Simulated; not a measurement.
A plane-wave DFT run (scalar-relativistic PAW potentials unless the input names others): input and command.

```yaml
crystal:
  lattice:
    - [2.40044721, 0.0, 0.0]
    - [0.0, 2.40044721, 0.0]
    - [0.0, 0.0, 3.22659654]
  atoms:
    - { symbol: Na, position: [0.5, 0.5, 0.5] }
    - { symbol: Bi, position: [0.0, 0.0, 0.0] }
basis:
  ecutwfc: 420
kpoints:
  mp_grid: { grid: [12, 12, 10] }
hamiltonian:
  xc: pbe
scf:
  occupations: { method: gaussian, width: 0.1 }
  max_iter: 60
output:
  forces: true
  eigenvalues: true
  stress: true
```

```bash
dft run input.yaml --threads 1 --pin off --max-ram 1331MiB --backend cpu --events-out ev --progress --plain --runs-dir out
```

Abridged log:
```
Pseudopotentials: kind: paw
Pseudopotential: Na, paw, valence charge 9, recommended cutoff 420 eV (normal)
Pseudopotential: Bi, paw, valence charge 15, recommended cutoff 420 eV (normal)
Functional definition: PBE
Crystal: 2 atoms, lattice volume = 18.592 Å³
Basis set: ecut = 420 eV, 363 PW (Γ), exchange–correlation on 36×36×48 points (8 copies of the dense FFT grid, shifted against one another)
Bands: 16, of which v1, the nominal top of the filled ones, is band 12 counted from 1 (11 counted from 0)
Symmetry: 16 space group operations
Space group: P4/mmm (ITA 123), of the structure as read, at distance tolerance 2.6e-5 Å
k-points: 168 of 1440
Initial density: superposition of atomic densities (neutral atoms: chi_scale 0, normalization atom), corrected by the library's trained network
Initial wavefunctions: pseudopotential atomic-orbital guess
Functional: x = pbe(κ = 0.804, μ = 0.21951497), c = pbe(β = 0.06672455)
SCF iter   1: F=—  HF=-13865.035456 eV  |F-HF|=—  |Δ(HF+E_count)|=         —  Δρ=1.83e-2  dr2=6.55e-2  ethr=1.77e-3  ⟨swp⟩=6.7  Hψ=16441  notcnv=0
SCF iter   2: F=—  HF=-13865.014776 eV  |F-HF|=—  |Δ(HF+E_count)|=   2.07e-2  Δρ=1.19e-2  dr2=3.10e-2  ethr=2.73e-4  ⟨swp⟩=2.1  Hψ=4447  notcnv=0  defer=10
SCF iter   3: F=—  HF=-13864.997944 eV  |F-HF|=—  |Δ(HF+E_count)|=   1.68e-2  Δρ=2.54e-3  dr2=9.48e-4  ethr=1.29e-4  ⟨swp⟩=2.2  Hψ=4619  notcnv=0  defer=10
SCF iter   4: F=—  HF=-13864.997860 eV  |F-HF|=—  |Δ(HF+E_count)|=   8.41e-5  Δρ=3.24e-4  dr2=1.29e-5  ethr=3.95e-6  ⟨swp⟩=2.1  Hψ=4158  notcnv=0  defer=10
SCF iter   5: F=—  HF=-13864.997836 eV  |F-HF|=—  |Δ(HF+E_count)|=   2.37e-5  Δρ=6.81e-5  dr2=4.38e-7  ethr=5.39e-8  ⟨swp⟩=2.1  Hψ=4442  notcnv=0  defer=10
SCF iter   6: F=-13864.997836 eV  HF=-13864.997836 eV  |F-HF|=7.82e-9  |Δ(HF+E_count)|=   2.44e-8  Δρ=1.51e-5  dr2=1.10e-8  ethr=4.17e-10  ⟨swp⟩=8.7  Hψ=15550  notcnv=0
SCF 1 converged in 6 iterations: F = -13864.997836 eV  dr2 = 1.10e-8
SCF converged after 6 iterations
Free energy (F): -13864.997836 eV
Harris-Foulkes:  -13864.997836 eV  (|F-HF|=7.82e-9)
Internal energy: -13864.996131 eV  (E = F + TS)
E sigma→0 (E₀):  -13864.996984 eV
Entropy (-TS):   -0.001706 eV (-0.853 meV/atom)
Fermi energy:    32.561437 eV
--- Forces (eV/Å), atoms counted from 1 ---
  atom   1  Na     0.00000000     0.00000000     0.00000000
  atom   2  Bi     0.00000000     0.00000000     0.00000000
--- Stress (GPa, compression-positive) ---
      462.984159       0.000000       0.000000
        0.000000     462.984159       0.000000
        0.000000       0.000000     374.786291
  P = ⅓ Tr σ = 433.5849 GPa (4335.849 kbar)
```

Problem. The run was meant for a cell not far from equilibrium. What should be changed?

Solution. The fault is a lattice far too small (lattice vectors times 0.700). Setting it back cures it. The run converged all the same, with an energy at zero smearing 9.3 eV/atom above the reference's, pressure 433.58 GPa, largest force 0.000 eV/Å, no gap on the mesh, so convergence alone doesn't show that an input is right. A reference run of the cell with lattice vectors 3.4292 0.0000 0.0000; 0.0000 3.4292 0.0000; 0.0000 0.0000 4.6094 Å and the atoms in their places converged with pressure 2.10 GPa, largest force 0.000 eV/Å, no gap on the mesh.

Of two timed runs behind this (inputs of 2 atoms), the shorter took 1.4 s of wall time and the longer 2.8 s, on one thread (processor not recorded). Among them: PBE single point, 2.8 s. The program was a development build.
